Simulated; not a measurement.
Input of a run:

input.yaml

```yaml
crystal:
  lattice:
    - [3.256, 0.0, 0.0]
    - [0.0, 3.256, 0.0]
    - [0.0, 0.0, 3.256]
  atoms:
    - { symbol: Cu, position: [-0.011558, -0.000245, -0.005466] }
    - { symbol: Sc, position: [0.487194, 0.497663, 0.500365] }
kpoints:
  mp_grid: { grid: [8, 8, 8] }
scf:
  occupations: { method: fermi_dirac, width: 0.05 }
hamiltonian:
  xc: pbe
  pseudopotentials: { kind: all_electron, lapw: { basis_error: 0.001 } }
output:
  forces: true
  stress: true
  eigenvalues: true
  populations: true
```

Potentials or basis: all-electron LAPW, scalar-relativistic.

Command:

```console
$ dft run input.yaml --threads 1 --pin off --max-ram 3072MiB --backend cpu --events-out ev --progress --plain --runs-dir out
```

Problem. Predict the largest force.

Solution. 0.070 eV/Å.

Problem. Estimate the pressure.

Solution. 0.2 GPa.

Forces in eV/Å, atoms in the order of the input:
```
Cu  -0.014 -0.023  0.064
Sc   0.014  0.023 -0.064
```

The PBE single point behind this (2 atoms in its input) took 95 s of wall time on one thread of Intel Xeon Platinum 8259CL (Skylake/Cascade Lake), with a peak memory of 0.6 GiB. The host was shared with other jobs. The program was a development build.
